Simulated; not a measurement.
**What a change of settings does to a run on YTe**

The cell is COD entry 9008769, as deposited and not checked against the literature; nothing was relaxed. The listed cell was then made from it by scaling, straining or moving an atom.

First run: DFT, PBEsol, PAW with the program's default frozen-core files, scalar-relativistic.

Command: `dft run input.yaml --threads 1 --pin off --max-ram 2048MiB --backend cpu --events-out ev --progress --plain --runs-dir out` The run took about 3.2 s on 1 thread of a shared machine.

```yaml
crystal:
  lattice:
    - [0.0, 3.0063125186, 3.0063125186]
    - [3.0063125186, 0.0, 3.0063125186]
    - [3.0063125186, 3.0063125186, 0.0]
  atoms:
    - { symbol: "Y", position: [0.0, 0.0, 0.0] }
    - { symbol: Te, position: [0.5, 0.5, 0.5] }
kpoints:
  mp_grid: { grid: [12, 12, 12] }
scf:
  occupations: { method: fermi_dirac, width: 0.05 }
hamiltonian:
  xc: pbesol
  pseudopotentials: { kind: paw }
output:
  forces: true
  stress: true
  eigenvalues: true
  efg: { contact_densities: true }
```

Result: converged; pressure 2.46 GPa; 8 SCF iterations.

Spin polarisation is left out, and whether a magnetic state lies lower isn't shown here.

No spin–orbit coupling, which matters for the heavy atoms here.

The input is then changed:

```diff
@@ -14,4 +14,5 @@
   xc: pbesol
   pseudopotentials: { kind: paw }
+  hubbard: { sites: [{ species: "Y", l: d, u_eff: 8.0 }], double_counting: amf }
 output:
   forces: true
@@ -19,3 +20,9 @@
   eigenvalues: true
   efg: { contact_densities: true }
+  write_density: true
+  write_potential: true
+  elf: true
+  volumetric_format: npy
+basis:
+  xc_grid: 2
```

(1) What does the second run give?

Results:

(1) It converged; pressure 2.47 GPa; 7 SCF iterations.
